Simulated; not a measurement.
How far is PAW off for InTe?

```yaml
crystal:
  lattice:
    - [3.61000, 0.00000, 0.00000]
    - [0.00000, 3.61000, 0.00000]
    - [0.00000, 0.00000, 3.61000]
  atoms:
    - { symbol: In, position: [0.00000, 0.00000, 0.00000] }
    - { symbol: Te, position: [0.50000, 0.50000, 0.50000] }
```

Atoms are numbered in the order listed.

The cell comes from COD entry 1537671, which wasn't checked; take it as a given geometry.

Spin–orbit coupling is left out, though it moves levels of the heavy atoms by tenths of an eV or more.

Levels of theory: DFT, PBE, PAW with the program's default frozen-core files, scalar-relativistic; DFT, PBE, all-electron LAPW, scalar-relativistic.

For PAW: a Γ-centred 10×10×10 k mesh, Fermi–Dirac smearing of 0.05 eV, cutoff 420 eV, no spin polarisation. LAPW targets a basis error of 1 meV/atom. The runs share mesh, smearing and spin set-up. Plane-wave (PAW) pressures include the program's estimate of the Pulay term.

Stress and pressure are positive in compression.

Levels count from the Fermi level.

PAW results:

```tsv
quantity	PAW
pressure (GPa)	14.00
highest filled level at Γ (eV)	-1.744
lowest empty level at Γ (eV)	3.833
highest filled level at X (eV)	-8.157
lowest empty level at X (eV)	0.068
highest filled level at M (eV)	-4.464
lowest empty level at M (eV)	0.636
```

What does full-potential LAPW give for the same quantities?


```
                      quantity    LAPW
                pressure (GPa)   14.01
highest filled level at Γ (eV)  -1.744
  lowest empty level at Γ (eV)   3.831
highest filled level at X (eV)  -8.157
  lowest empty level at X (eV)   0.068
highest filled level at M (eV)  -4.464
  lowest empty level at M (eV)   0.637
```

Of two timed runs behind this (inputs of 2 atoms), the shorter took 17 s of wall time and the longer 24 s, on one thread of Arm Neoverse V1. Launch command: `dft run input.yaml --threads 1 --pin off --max-ram 2048MiB --backend cpu --events-out ev --progress --plain --runs-dir out`. The hosts were shared with other jobs. The program was a development build.
